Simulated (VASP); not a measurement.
# AlCu (Pm-3m) in VASP: further runs, part 2 of 6

VASP 6.6.1. The steps go on from the part before.

### Step 8. Equation of state, r2SCAN, 13.06 Å³/atom

The input, INCAR:

```
  ADDGRID = False
  ALGO = Normal
  EDIFF = 1E-6
  ENCUT = 220
  ISIF = 2
  ISMEAR = -1
  LASPH = True
  LCHARG = False
  LMIXTAU = True
  LREAL = False
  LWAVE = False
  METAGGA = R2SCAN
  NELM = 100
  PREC = Accurate
  SIGMA = 0.1
```

The input, KPOINTS:

```
k-points
0
Gamma
  10 10 10
```

The input, POSCAR:

```
AlCu
1.0
    2.9672290611      0.0000000000      0.0000000000
    0.0000000000      2.9672290611      0.0000000000
    0.0000000000      0.0000000000      2.9672290611
Cu Al
1 1
Direct
    0.5000000000      0.5000000000      0.5000000000
    0.0000000000      0.0000000000      0.0000000000
```

Run with:

```console
$ cat potpaw_PBE.64/Cu/POTCAR potpaw_PBE.64/Al/POTCAR > POTCAR
$ mpirun -np 1 vasp_std > vasp.out
```

It took 8.7 s on 1 thread of Intel Xeon 6975P-C (Granite Rapids), shared host; peak memory 0.1 GiB.

The run converged, but a check on its numbers failed (symmetry, net force, bounds or a known fault of this set-up), so they aren't taken as properties of the crystal.

Caveat: the cutoff lies under the usual one of these potentials, so the numbers hold a large basis-set error; the cell as given lies far from equilibrium; the potentials were made for another functional, which shifts forces and pressure.

### Step 9. Equation of state, r2SCAN, 13.87 Å³/atom

INCAR is that of step 8.

KPOINTS is that of step 8.

The input, POSCAR:

```
AlCu
1.0
    3.0271892372      0.0000000000      0.0000000000
    0.0000000000      3.0271892372      0.0000000000
    0.0000000000      0.0000000000      3.0271892372
Cu Al
1 1
Direct
    0.5000000000      0.5000000000      0.5000000000
    0.0000000000      0.0000000000      0.0000000000
```

Potentials or basis: VASP PAW PBE potentials, release 64 (Cu, Al).

Run with:

```console
$ cat potpaw_PBE.64/Cu/POTCAR potpaw_PBE.64/Al/POTCAR > POTCAR
$ mpirun -np 1 vasp_std > vasp.out
```

Run time: 11 s. Hardware: 1 thread of Intel Xeon 6975P-C (Granite Rapids), shared host; peak memory 0.11 GiB.

The run converged, but a check on its numbers failed (symmetry, net force, bounds or a known fault of this set-up), so they aren't taken as properties of the crystal.

Caveat: the cutoff lies under the usual one of these potentials, so the numbers hold a large basis-set error; the cell as given lies far from equilibrium; the potentials were made for another functional, which shifts forces and pressure.

### Step 10. Equation of state, r2SCAN, 13.06 Å³/atom

Edit INCAR of step 9 so:

```diff
@@ -3,3 +3,3 @@
   EDIFF = 1E-6
-  ENCUT = 220
+  ENCUT = 400
   ISIF = 2
```

The input, KPOINTS:

```
k-points
0
Gamma
  8 8 8
```

The input, POSCAR:

```
AlCu
1.0
    2.9672290611      0.0000000000      0.0000000000
    0.0000000000      2.9672290611      0.0000000000
    0.0000000000      0.0000000000      2.9672290611
Cu Al
1 1
Direct
    0.5000000000      0.5000000000      0.5000000000
    0.0000000000      0.0000000000      0.0000000000
```

Run with:

```console
$ cat potpaw_PBE.64/Cu/POTCAR potpaw_PBE.64/Al/POTCAR > POTCAR
$ mpirun -np 1 vasp_std > vasp.out
```

It took 16 s on 1 thread of Intel Xeon 6975P-C (Granite Rapids), shared host; peak memory 0.12 GiB.

These settings aren't checked as converged: the numbers below hold their error.

Results:

| Quantity | Value |
| --- | --- |
| Free energy | -17.9138 eV |
| Pressure | -1.6 GPa |
| Band gap on the k mesh | none (metal or under the smearing width) |

Caveat: the PAW data sets were made with another functional, which shifts forces and pressure a little.

### Step 11. Equation of state, r2SCAN, 13.87 Å³/atom

INCAR is that of step 10.

KPOINTS is that of step 10.

The input, POSCAR:

```
AlCu
1.0
    3.0271892372      0.0000000000      0.0000000000
    0.0000000000      3.0271892372      0.0000000000
    0.0000000000      0.0000000000      3.0271892372
Cu Al
1 1
Direct
    0.5000000000      0.5000000000      0.5000000000
    0.0000000000      0.0000000000      0.0000000000
```

Run with:

```console
$ cat potpaw_PBE.64/Cu/POTCAR potpaw_PBE.64/Al/POTCAR > POTCAR
$ mpirun -np 1 vasp_std > vasp.out
```

Wall time 17 s (1 thread of Intel Xeon 6975P-C (Granite Rapids), shared host); peak memory 0.12 GiB.

The run converged, but some of its settings lie outside the range that counts as converged, so its numbers aren't taken as properties of the crystal.

Results:

```yaml
Free_energy: -17.8659 eV
Pressure: -8.2 GPa
Band_gap_on_the_k_mesh: none (metal or under the smearing width)
```

Caveat: the PAW data sets were made with another functional, which shifts forces and pressure a little.

### Step 12. Equation of state, r2SCAN, 13.06 Å³/atom

Edit INCAR of step 11 so:

```diff
@@ -3,3 +3,3 @@
   EDIFF = 1E-6
-  ENCUT = 400
+  ENCUT = 460
   ISIF = 2
```

KPOINTS is that of step 11.

The input, POSCAR:

```
AlCu
1.0
    2.9672290611      0.0000000000      0.0000000000
    0.0000000000      2.9672290611      0.0000000000
    0.0000000000      0.0000000000      2.9672290611
Cu Al
1 1
Direct
    0.5000000000      0.5000000000      0.5000000000
    0.0000000000      0.0000000000      0.0000000000
```

Potentials or basis: VASP PAW PBE potentials, release 64 (Cu, Al).

Run with:

```console
$ cat potpaw_PBE.64/Cu/POTCAR potpaw_PBE.64/Al/POTCAR > POTCAR
$ mpirun -np 1 vasp_std > vasp.out
```

It took 17 s on 1 thread of Intel Xeon 6975P-C (Granite Rapids), shared host; peak memory 0.14 GiB.

These settings aren't checked as converged: the numbers below hold their error.

Results:

```yaml
Free_energy: -17.9133 eV
Pressure: -1.3 GPa
Band_gap_on_the_k_mesh: none (metal or under the smearing width)
```

Caveat: the PAW data sets were made with another functional, which shifts forces and pressure a little.

### Step 13. Equation of state, r2SCAN, 13.87 Å³/atom

INCAR is that of step 12.

KPOINTS is that of step 12.

The input, POSCAR:

```
AlCu
1.0
    3.0271892372      0.0000000000      0.0000000000
    0.0000000000      3.0271892372      0.0000000000
    0.0000000000      0.0000000000      3.0271892372
Cu Al
1 1
Direct
    0.5000000000      0.5000000000      0.5000000000
    0.0000000000      0.0000000000      0.0000000000
```

Run with:

```console
$ cat potpaw_PBE.64/Cu/POTCAR potpaw_PBE.64/Al/POTCAR > POTCAR
$ mpirun -np 1 vasp_std > vasp.out
```

Wall time 19 s (1 thread of Intel Xeon 6975P-C (Granite Rapids), shared host); peak memory 0.14 GiB.

The run converged, but some of its settings lie outside the range that counts as converged, so its numbers aren't taken as properties of the crystal.

What came out:

```yaml
Free_energy: -17.8659 eV
Pressure: -8.2 GPa
Band_gap_on_the_k_mesh: none (metal or under the smearing width)
```

Caveat: the PAW data sets were made with another functional, which shifts forces and pressure a little.

### Step 14. Equation of state, r2SCAN, 13.06 Å³/atom

Edit INCAR of step 13 so:

```diff
@@ -3,3 +3,3 @@
   EDIFF = 1E-6
-  ENCUT = 460
+  ENCUT = 220
   ISIF = 2
```

The input, KPOINTS:

```
k-points
0
Gamma
  12 12 12
```

The input, POSCAR:

```
AlCu
1.0
    2.9672290611      0.0000000000      0.0000000000
    0.0000000000      2.9672290611      0.0000000000
    0.0000000000      0.0000000000      2.9672290611
Cu Al
1 1
Direct
    0.5000000000      0.5000000000      0.5000000000
    0.0000000000      0.0000000000      0.0000000000
```

Run with:

```console
$ cat potpaw_PBE.64/Cu/POTCAR potpaw_PBE.64/Al/POTCAR > POTCAR
$ mpirun -np 1 vasp_std > vasp.out
```

Wall time 11 s (1 thread of Intel Xeon 6975P-C (Granite Rapids), shared host); peak memory 0.1 GiB.

The run converged, but a check on its numbers failed (symmetry, net force, bounds or a known fault of this set-up), so they aren't taken as properties of the crystal.

Caveat: the cutoff lies under the usual one of these potentials, so the numbers hold a large basis-set error; the cell as given lies far from equilibrium; the potentials were made for another functional, which shifts forces and pressure.

### Step 15. Equation of state, r2SCAN, 13.87 Å³/atom

INCAR is that of step 14.

KPOINTS is that of step 14.

The input, POSCAR:

```
AlCu
1.0
    3.0271892372      0.0000000000      0.0000000000
    0.0000000000      3.0271892372      0.0000000000
    0.0000000000      0.0000000000      3.0271892372
Cu Al
1 1
Direct
    0.5000000000      0.5000000000      0.5000000000
    0.0000000000      0.0000000000      0.0000000000
```

Potentials or basis: VASP PAW PBE potentials, release 64 (Cu, Al).

Run with:

```console
$ cat potpaw_PBE.64/Cu/POTCAR potpaw_PBE.64/Al/POTCAR > POTCAR
$ mpirun -np 1 vasp_std > vasp.out
```

It took 18 s on 1 thread of Intel Xeon 6975P-C (Granite Rapids), shared host; peak memory 0.11 GiB.

The run converged, but a check on its numbers failed (symmetry, net force, bounds or a known fault of this set-up), so they aren't taken as properties of the crystal.

Caveat: the cutoff lies under the usual one of these potentials, so the numbers hold a large basis-set error; the cell as given lies far from equilibrium; the potentials were made for another functional, which shifts forces and pressure.

### Step 16. Equation of state, r2SCAN, 13.06 Å³/atom

Edit INCAR of step 15 so:

```diff
@@ -3,3 +3,3 @@
   EDIFF = 1E-6
-  ENCUT = 220
+  ENCUT = 520
   ISIF = 2
```

The input, KPOINTS:

```
k-points
0
Gamma
  8 8 8
```

The input, POSCAR:

```
AlCu
1.0
    2.9672290611      0.0000000000      0.0000000000
    0.0000000000      2.9672290611      0.0000000000
    0.0000000000      0.0000000000      2.9672290611
Cu Al
1 1
Direct
    0.5000000000      0.5000000000      0.5000000000
    0.0000000000      0.0000000000      0.0000000000
```

Run with:

```console
$ cat potpaw_PBE.64/Cu/POTCAR potpaw_PBE.64/Al/POTCAR > POTCAR
$ mpirun -np 1 vasp_std > vasp.out
```

It took 19 s on 1 thread of Intel Xeon 6975P-C (Granite Rapids), shared host; peak memory 0.13 GiB.

The run converged, but some of its settings lie outside the range that counts as converged, so its numbers aren't taken as properties of the crystal.

What came out:

| Quantity | Value |
| --- | --- |
| Free energy | -17.9134 eV |
| Pressure | -1.1 GPa |
| Band gap on the k mesh | none (metal or under the smearing width) |

Caveat: the PAW data sets were made with another functional, which shifts forces and pressure a little.

### Step 17. Equation of state, r2SCAN, 13.87 Å³/atom

INCAR is that of step 16.

KPOINTS is that of step 16.

The input, POSCAR:

```
AlCu
1.0
    3.0271892372      0.0000000000      0.0000000000
    0.0000000000      3.0271892372      0.0000000000
    0.0000000000      0.0000000000      3.0271892372
Cu Al
1 1
Direct
    0.5000000000      0.5000000000      0.5000000000
    0.0000000000      0.0000000000      0.0000000000
```

Run with:

```console
$ cat potpaw_PBE.64/Cu/POTCAR potpaw_PBE.64/Al/POTCAR > POTCAR
$ mpirun -np 1 vasp_std > vasp.out
```

It took 23 s on 1 thread of Intel Xeon 6975P-C (Granite Rapids), shared host; peak memory 0.14 GiB.

The run converged, but some of its settings lie outside the range that counts as converged, so its numbers aren't taken as properties of the crystal.

What came out:

* Free energy: -17.8661 eV
* Pressure: -7.9 GPa
* Band gap on the k mesh: none (metal or under the smearing width)

Caveat: the PAW data sets were made with another functional, which shifts forces and pressure a little.

### Step 18. Equation of state, r2SCAN, 13.06 Å³/atom

Edit INCAR of step 17 so:

```diff
@@ -3,3 +3,3 @@
   EDIFF = 1E-6
-  ENCUT = 520
+  ENCUT = 340
   ISIF = 2
```

The input, KPOINTS:

```
k-points
0
Gamma
  10 10 10
```

The input, POSCAR:

```
AlCu
1.0
    2.9672290611      0.0000000000      0.0000000000
    0.0000000000      2.9672290611      0.0000000000
    0.0000000000      0.0000000000      2.9672290611
Cu Al
1 1
Direct
    0.5000000000      0.5000000000      0.5000000000
    0.0000000000      0.0000000000      0.0000000000
```

Potentials or basis: VASP PAW PBE potentials, release 64 (Cu, Al).

Run with:

```console
$ cat potpaw_PBE.64/Cu/POTCAR potpaw_PBE.64/Al/POTCAR > POTCAR
$ mpirun -np 1 vasp_std > vasp.out
```

It took 21 s on 1 thread of Intel Xeon 6975P-C (Granite Rapids), shared host; peak memory 0.11 GiB.

The run converged, but some of its settings lie outside the range that counts as converged, so its numbers aren't taken as properties of the crystal.

Results:

- Free energy: -17.8932 eV
- Pressure: -1.3 GPa
- Band gap on the k mesh: none (metal or under the smearing width)

Caveat: the cutoff is under 1.25 times the usual one of these potentials, so pressure, stress and relaxed cells hold a basis-set (Pulay) error; the PAW data sets were made with another functional, which shifts forces and pressure a little.

### Step 19. Equation of state, r2SCAN, 13.87 Å³/atom

INCAR is that of step 18.

KPOINTS is that of step 18.

The input, POSCAR:

```
AlCu
1.0
    3.0271892372      0.0000000000      0.0000000000
    0.0000000000      3.0271892372      0.0000000000
    0.0000000000      0.0000000000      3.0271892372
Cu Al
1 1
Direct
    0.5000000000      0.5000000000      0.5000000000
    0.0000000000      0.0000000000      0.0000000000
```

Run with:

```console
$ cat potpaw_PBE.64/Cu/POTCAR potpaw_PBE.64/Al/POTCAR > POTCAR
$ mpirun -np 1 vasp_std > vasp.out
```

Wall time 21 s (1 thread of Intel Xeon 6975P-C (Granite Rapids), shared host); peak memory 0.11 GiB.

These settings aren't checked as converged: the numbers below hold their error.

What came out:

```yaml
Free_energy: -17.8474 eV
Pressure: -7.4 GPa
Band_gap_on_the_k_mesh: none (metal or under the smearing width)
```

Caveat: the cutoff is under 1.25 times the usual one of these potentials, so pressure, stress and relaxed cells hold a basis-set (Pulay) error; the PAW data sets were made with another functional, which shifts forces and pressure a little.

### Step 20. Equation of state, r2SCAN, 13.06 Å³/atom

Edit INCAR of step 19 so:

```diff
@@ -3,3 +3,3 @@
   EDIFF = 1E-6
-  ENCUT = 340
+  ENCUT = 400
   ISIF = 2
```

KPOINTS is that of step 19.

The input, POSCAR:

```
AlCu
1.0
    2.9672290611      0.0000000000      0.0000000000
    0.0000000000      2.9672290611      0.0000000000
    0.0000000000      0.0000000000      2.9672290611
Cu Al
1 1
Direct
    0.5000000000      0.5000000000      0.5000000000
    0.0000000000      0.0000000000      0.0000000000
```

Run with:

```console
$ cat potpaw_PBE.64/Cu/POTCAR potpaw_PBE.64/Al/POTCAR > POTCAR
$ mpirun -np 1 vasp_std > vasp.out
```

It took 25 s on 1 thread of Intel Xeon 6975P-C (Granite Rapids), shared host; peak memory 0.12 GiB.

These settings aren't checked as converged: the numbers below hold their error.

Results:

```yaml
Free_energy: -17.8909 eV
Pressure: -1.4 GPa
Band_gap_on_the_k_mesh: none (metal or under the smearing width)
```

Caveat: the PAW data sets were made with another functional, which shifts forces and pressure a little.

### Step 21. Equation of state, r2SCAN, 13.87 Å³/atom

INCAR is that of step 20.

KPOINTS is that of step 20.

The input, POSCAR:

```
AlCu
1.0
    3.0271892372      0.0000000000      0.0000000000
    0.0000000000      3.0271892372      0.0000000000
    0.0000000000      0.0000000000      3.0271892372
Cu Al
1 1
Direct
    0.5000000000      0.5000000000      0.5000000000
    0.0000000000      0.0000000000      0.0000000000
```

Potentials or basis: VASP PAW PBE potentials, release 64 (Cu, Al).

Run with:

```console
$ cat potpaw_PBE.64/Cu/POTCAR potpaw_PBE.64/Al/POTCAR > POTCAR
$ mpirun -np 1 vasp_std > vasp.out
```

It took 25 s on 1 thread of Intel Xeon 6975P-C (Granite Rapids), shared host; peak memory 0.12 GiB.

The run converged, but some of its settings lie outside the range that counts as converged, so its numbers aren't taken as properties of the crystal.

Results:

- Free energy: -17.8453 eV
- Pressure: -7.8 GPa
- Band gap on the k mesh: none (metal or under the smearing width)

Caveat: the PAW data sets were made with another functional, which shifts forces and pressure a little.

### Step 22. Equation of state, r2SCAN, 13.06 Å³/atom

Edit INCAR of step 21 so:

```diff
@@ -3,3 +3,3 @@
   EDIFF = 1E-6
-  ENCUT = 400
+  ENCUT = 650
   ISIF = 2
```

The input, KPOINTS:

```
k-points
0
Gamma
  8 8 8
```

The input, POSCAR:

```
AlCu
1.0
    2.9672290611      0.0000000000      0.0000000000
    0.0000000000      2.9672290611      0.0000000000
    0.0000000000      0.0000000000      2.9672290611
Cu Al
1 1
Direct
    0.5000000000      0.5000000000      0.5000000000
    0.0000000000      0.0000000000      0.0000000000
```

Run with:

```console
$ cat potpaw_PBE.64/Cu/POTCAR potpaw_PBE.64/Al/POTCAR > POTCAR
$ mpirun -np 1 vasp_std > vasp.out
```

Wall time 36 s (1 thread of Intel Xeon 6975P-C (Granite Rapids), shared host); peak memory 0.16 GiB.

These settings aren't checked as converged: the numbers below hold their error.

What came out:

| Item | Value |
| --- | --- |
| Free energy | -17.9133 eV |
| Pressure | -1.1 GPa |
| Band gap on the k mesh | none (metal or under the smearing width) |

Caveat: the PAW data sets were made with another functional, which shifts forces and pressure a little.

### Step 23. Equation of state, r2SCAN, 13.87 Å³/atom

INCAR is that of step 22.

KPOINTS is that of step 22.

The input, POSCAR:

```
AlCu
1.0
    3.0271892372      0.0000000000      0.0000000000
    0.0000000000      3.0271892372      0.0000000000
    0.0000000000      0.0000000000      3.0271892372
Cu Al
1 1
Direct
    0.5000000000      0.5000000000      0.5000000000
    0.0000000000      0.0000000000      0.0000000000
```

Run with:

```console
$ cat potpaw_PBE.64/Cu/POTCAR potpaw_PBE.64/Al/POTCAR > POTCAR
$ mpirun -np 1 vasp_std > vasp.out
```

Wall time 35 s (1 thread of Intel Xeon 6975P-C (Granite Rapids), shared host); peak memory 0.16 GiB.

These settings aren't checked as converged: the numbers below hold their error.

Results:

```
Free energy            : -17.8664 eV
Pressure               : -7.7 GPa
Band gap on the k mesh : none (metal or under the smearing width)
```

Caveat: the PAW data sets were made with another functional, which shifts forces and pressure a little.

### Step 24. Equation of state, r2SCAN, 13.06 Å³/atom

Edit INCAR of step 23 so:

```diff
@@ -3,3 +3,3 @@
   EDIFF = 1E-6
-  ENCUT = 650
+  ENCUT = 220
   ISIF = 2
```

The input, KPOINTS:

```
k-points
0
Gamma
  14 14 14
```

The input, POSCAR:

```
AlCu
1.0
    2.9672290611      0.0000000000      0.0000000000
    0.0000000000      2.9672290611      0.0000000000
    0.0000000000      0.0000000000      2.9672290611
Cu Al
1 1
Direct
    0.5000000000      0.5000000000      0.5000000000
    0.0000000000      0.0000000000      0.0000000000
```

Potentials or basis: VASP PAW PBE potentials, release 64 (Cu, Al).

Run with:

```console
$ cat potpaw_PBE.64/Cu/POTCAR potpaw_PBE.64/Al/POTCAR > POTCAR
$ mpirun -np 1 vasp_std > vasp.out
```

Run time: 13 s. Hardware: 1 thread of Intel Xeon 6975P-C (Granite Rapids), shared host; peak memory 0.1 GiB.

The run converged, but a check on its numbers failed (symmetry, net force, bounds or a known fault of this set-up), so they aren't taken as properties of the crystal.

Caveat: the cutoff lies under the usual one of these potentials, so the numbers hold a large basis-set error; the cell as given lies far from equilibrium; the potentials were made for another functional, which shifts forces and pressure.

### Step 25. Equation of state, r2SCAN, 13.87 Å³/atom

INCAR is that of step 24.

KPOINTS is that of step 24.

The input, POSCAR:

```
AlCu
1.0
    3.0271892372      0.0000000000      0.0000000000
    0.0000000000      3.0271892372      0.0000000000
    0.0000000000      0.0000000000      3.0271892372
Cu Al
1 1
Direct
    0.5000000000      0.5000000000      0.5000000000
    0.0000000000      0.0000000000      0.0000000000
```

Run with:

```console
$ cat potpaw_PBE.64/Cu/POTCAR potpaw_PBE.64/Al/POTCAR > POTCAR
$ mpirun -np 1 vasp_std > vasp.out
```

It took 20 s on 1 thread of Intel Xeon 6975P-C (Granite Rapids), shared host; peak memory 0.11 GiB.

The run converged, but a check on its numbers failed (symmetry, net force, bounds or a known fault of this set-up), so they aren't taken as properties of the crystal.

Caveat: the cutoff lies under the usual one of these potentials, so the numbers hold a large basis-set error; the cell as given lies far from equilibrium; the potentials were made for another functional, which shifts forces and pressure.

### Step 26. Equation of state, r2SCAN, 13.06 Å³/atom

Edit INCAR of step 25 so:

```diff
@@ -3,3 +3,3 @@
   EDIFF = 1E-6
-  ENCUT = 220
+  ENCUT = 460
   ISIF = 2
```

The input, KPOINTS:

```
k-points
0
Gamma
  10 10 10
```

The input, POSCAR:

```
AlCu
1.0
    2.9672290611      0.0000000000      0.0000000000
    0.0000000000      2.9672290611      0.0000000000
    0.0000000000      0.0000000000      2.9672290611
Cu Al
1 1
Direct
    0.5000000000      0.5000000000      0.5000000000
    0.0000000000      0.0000000000      0.0000000000
```

Run with:

```console
$ cat potpaw_PBE.64/Cu/POTCAR potpaw_PBE.64/Al/POTCAR > POTCAR
$ mpirun -np 1 vasp_std > vasp.out
```

Wall time 28 s (1 thread of Intel Xeon 6975P-C (Granite Rapids), shared host); peak memory 0.14 GiB.

The run converged, but some of its settings lie outside the range that counts as converged, so its numbers aren't taken as properties of the crystal.

What came out:

```
Free energy            : -17.8903 eV
Pressure               : -1.1 GPa
Band gap on the k mesh : none (metal or under the smearing width)
```

Caveat: the PAW data sets were made with another functional, which shifts forces and pressure a little.

(Part 2 of 6 ends here.)
